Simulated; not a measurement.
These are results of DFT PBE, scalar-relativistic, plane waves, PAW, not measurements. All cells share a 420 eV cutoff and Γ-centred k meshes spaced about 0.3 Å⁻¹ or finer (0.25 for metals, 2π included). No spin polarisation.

All energies are static (0 K, no zero-point motion).

Compare these two cells of InP, each relaxed at this level.

A.

```cif
data_structure
_symmetry_space_group_name_H-M 'Fm-3m'
_symmetry_Int_Tables_number 225
_cell_length_a 5.5403
_cell_length_b 5.5403
_cell_length_c 5.5403
_cell_angle_alpha 90.000
_cell_angle_beta 90.000
_cell_angle_gamma 90.000
_cell_volume 170.06
loop_
_atom_site_label
_atom_site_type_symbol
_atom_site_symmetry_multiplicity
_atom_site_Wyckoff_symbol
_atom_site_fract_x
_atom_site_fract_y
_atom_site_fract_z
_atom_site_occupancy
In1 In 4 a 0.00000 0.00000 0.00000 1
P1 P 4 b 0.50000 0.00000 0.00000 1
```

B.

```cif
data_structure
_symmetry_space_group_name_H-M 'P2'
_symmetry_Int_Tables_number 3
_cell_length_a 3.2146
_cell_length_b 6.3344
_cell_length_c 5.5227
_cell_angle_alpha 90.000
_cell_angle_beta 106.518
_cell_angle_gamma 90.000
_cell_volume 107.82
loop_
_atom_site_label
_atom_site_type_symbol
_atom_site_symmetry_multiplicity
_atom_site_Wyckoff_symbol
_atom_site_fract_x
_atom_site_fract_y
_atom_site_fract_z
_atom_site_occupancy
In1 In 1 b 0.00000 0.43422 0.50000 1
In2 In 1 a 0.00000 0.68711 0.00000 1
P1 P 2 e 0.81813 0.01528 0.64009 1
```

Question: Which is lower in energy, and by how much?

Answer: A is lower, by 69 meV/atom. A has the rock salt type, space group Fm-3m (No. 225), 21.3 Å³/atom and no gap on its mesh; B has space group P2 (No. 3), 27.0 Å³/atom and no gap. Counting P atoms around In (those within 1.25 times the shortest such distance or 1.15 times the sum of covalent radii), A has In 6 and B has In 2. B holds P–P chains (shortest 2.19 Å); in A the shortest P–P distance is 3.92 Å. The denser one is the lower, and pressure would at first widen the difference. Both come from trial cells of a structure search. A cell as deposited in COD, relaxed alike to zinc blende type, F-43m, lies 246 meV/atom below the lower of the two. A has the structure into which a cell as deposited in COD relaxes.

With atoms moved at random, B (by 76 meV/atom) fell into a lower structure. A had no clear such test and can be a saddle point.

Timing: 4 of the runs behind this (PBE cell relaxation; inputs of 2 to 4 atoms) took 8.4 s to 6.4 min of wall time each, on one thread of Arm Neoverse V1. Launch command: `dft run input.yaml --threads 1 --pin off --max-ram 2560MiB --backend cpu --events-out ev --progress --plain --runs-dir out`. The hosts were shared with other jobs. The program was a development build.
